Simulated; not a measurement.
# What U does to GdP (Fm-3m)

```yaml
crystal:
  lattice:
    - [0.00000, 2.86994, 2.86994]
    - [2.86994, 0.00000, 2.86994]
    - [2.86994, 2.86994, 0.00000]
  atoms:
    - { symbol: Gd, position: [0.00000, 0.00000, 0.00000] }
    - { symbol: P, position: [0.50000, 0.50000, 0.50000] }
```

Geometry: a structure from the Materials Project; nothing is relaxed.

Common settings: PBE, 9×9×9 k mesh, Fermi–Dirac smearing of 0.05 eV. PAW means the program on its default frozen-core files; LAPW is all-electron LAPW. Site moments are integrated in spheres about the atoms, whose radii differ between the methods. Start moments of the first PAW run (μB): Gd1 7.

U is Dudarev's effective value on Löwdin-orthogonalised free-atom orbitals with fully localised double counting, unless a row says otherwise (a row with U and J takes Liechtenstein's form); the search for lower states is left at its default. Gaps are Kohn–Sham gaps on the k mesh over both spins.

```csv
run,largest site moment PAW (μB),largest site moment LAPW (μB),gap PAW (eV),gap LAPW (eV),Gd f electrons PAW,electrons LAPW,P PAW (GPa),P LAPW (GPa)
no U,6.94,7.01,metal,metal,7.11,7.10,-0.3,-0.3
U = 1.5 eV on Gd f,6.97,7.04,metal,metal,7.06,7.06,-0.2,-0.2
U = 3 eV on Gd f,6.99,7.06,metal,metal,7.04,7.04,-0.1,-0.1
U = 4.5 eV on Gd f,7.00,7.07,metal,metal,7.03,7.03,0.0,0.0
U = 7 eV on Gd f,7.01,7.08,metal,metal,7.02,7.02,0.2,0.2
```

Spin–orbit coupling is left out although heavy atoms are present. In at least one run the program's final test of stability wasn't made or came to no verdict. With open f shells a run can end in a state that isn't the lowest. None of this fixes the real material's magnetic order: only patterns that fit the cell were computed, at zero temperature, with a functional that can overstate moments.

Time and hardware: 10 timed runs behind this (inputs of 2 atoms) took 7.3 to 30 s of wall time each (median 18 s), on one thread of Arm Neoverse V1. Launch command: `dft run input.yaml --threads 1 --pin off --max-ram 3072MiB --backend cpu --events-out ev --progress --plain --runs-dir out`. The hosts were shared with other jobs. The program was a development build.
